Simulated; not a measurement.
# YbPb: a sweep of the smearing

An exercise on one series of results from a longer session: the logs are not shown, and one member is left open.

Program: an electronic-structure code. Level of theory: DFT, PBE, all-electron LAPW, scalar-relativistic. These are calculated values, not measurements.

1 further run of the same task is left out (it didn't finish).

## The structure to begin with

Symmetry: P4/mmm, No. 123, tetragonal system. Conventional cell: a = 3.596 Å, b = 3.596 Å, c = 4.443 Å, α = 90.00°, β = 90.00°, γ = 90.00°. Around Yb (site symmetry 4/mmm) lie 8 Pb at 3.38 Å and 4 Yb at 3.60 Å. Pb (site symmetry 4/mmm) is surrounded by 8 Yb at 3.38 Å and 4 Pb at 3.60 Å.

Structure file:

```xyz
2
Lattice="3.5956 0.0000 0.0000 0.0000 3.5956 0.0000 0.0000 0.0000 4.4430" Properties=species:S:1:pos:R:3 pbc="T T T"
Yb    1.7978    1.7978    2.2215
Pb    0.0000    0.0000    0.0000
```

The cell comes from a crystallographic database entry that wasn't checked; take it as a given geometry, which may be far from equilibrium.

Atoms are numbered in the order of the input: Yb1, Pb2.

The first run:

input.yaml

```yaml
crystal:
  lattice:
    - [3.5956379823, 0.0, 0.0]
    - [0.0, 3.5956379823, 0.0]
    - [0.0, 0.0, 4.443]
  atoms:
    - { symbol: Yb, position: [0.5, 0.5, 0.5] }
    - { symbol: Pb, position: [0.0, 0.0, 0.0] }
kpoints:
  mp_grid: { grid: [9, 9, 8] }
scf:
  occupations: { method: cold, width: 0.15 }
hamiltonian:
  xc: pbe
  pseudopotentials: { kind: all_electron, lapw: { basis_error: 0.00025 } }
output:
  forces: true
  stress: true
  eigenvalues: true
```

Started as:

```bash
$ dft run input.yaml --threads 1 --pin off --max-ram 3072MiB --backend cpu --events-out ev --progress --plain --runs-dir out
```

Among the steps run: With cold smearing of 0.15 eV; With Gaussian smearing of 0.05 eV; With Methfessel–Paxton smearing of 0.2 eV; With Fermi–Dirac smearing of 0.28 eV; With tetrahedron filling.

One table of the session follows, with a row left open; its other results are not shown here.

| smearing | energy from the first row (meV/atom) |
| --- | --- |
| cold smearing of 0.15 eV | 0.00 |
| Gaussian smearing of 0.05 eV | -19.48 |
| Methfessel–Paxton smearing of 0.2 eV | -8.94 |
| Fermi–Dirac smearing of 0.28 eV | ? |
| tetrahedron filling | -20.54 |

Estimate the missing values for Fermi–Dirac smearing of 0.28 eV.

The run gave: energy from the first row (meV/atom): -19.80. In the column «energy from the first row (meV/atom)» it lies between tetrahedron filling (-20.54) and Gaussian smearing of 0.05 eV (-19.48).

Energies are those extrapolated to zero smearing.

Limits of these values: No U acts on the open f shell, so these are results of the method and may differ from the real material's. Warnings in the runs' records: tetrahedron derivatives may miss energy slope, band table not solved further.

Timing: 5 timed runs behind this (inputs of 2 atoms) took 65 s to 1.8 min of wall time each (median 1.7 min), on one thread of Arm Neoverse V1. The hosts were shared, so the times are rough. The program was a development build.
